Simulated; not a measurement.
TiSi: the effect of functional

Crystal: TiSi.

```
Ti Si
1.0
     3.79895    0.00000    0.00000
     0.00000    1.80670    2.13948
     0.00000   -1.80670    2.13948
Ti Si
1 1
Direct
  0.00000 0.04484 0.04484
  0.50000 0.55666 0.55666
```

The cell comes from a database or a generator and needn't be the stable form of this composition.

Alike in all runs:

| Property | Result |
| --- | --- |
| Program | unnamed code |
| Task | band structure |
| Potentials or basis | built-in PAW |
| k mesh | 7 × 10 × 10 |
| Occupations | fermi-dirac, width 0.05 eV |
| Spin | no spin polarisation |

```tsv
functional	cutoff	pressure (GPa)
LDA	420 eV (not typed: the program's choice for these potentials)	-8.0
PBEsol	420 eV (not typed: the program's choice for these potentials)	?
RPBE	420 eV (not typed: the program's choice for these potentials)	2.7
revPBE	420 eV (not typed: the program's choice for these potentials)	2.0
BLYP	420 eV (not typed: the program's choice for these potentials)	5.9
r2SCAN	500 eV (not typed: the program's choice for these potentials)	-2.0
```

Question: What does the run with functional PBEsol give?

Answer: Pressure -4.5 GPa.

Caveats: the PAW data sets come from PBE, with cores solved anew for the run's functional, which leaves a small shift of forces and pressure.

Runs at the PBE level aren't shown here.

Wall times with 2 atoms in the input: PBEsol band structure, 5.4 s; BLYP band structure, 5.4 s; RPBE band structure, 5.5 s; revPBE band structure, 6.3 s; LDA band structure, 6.7 s; r2SCAN band structure, 14 s. They ran on 2 threads of Arm Neoverse V1. Each time covers all that its run computed. The hosts were shared, and the program was a development build.
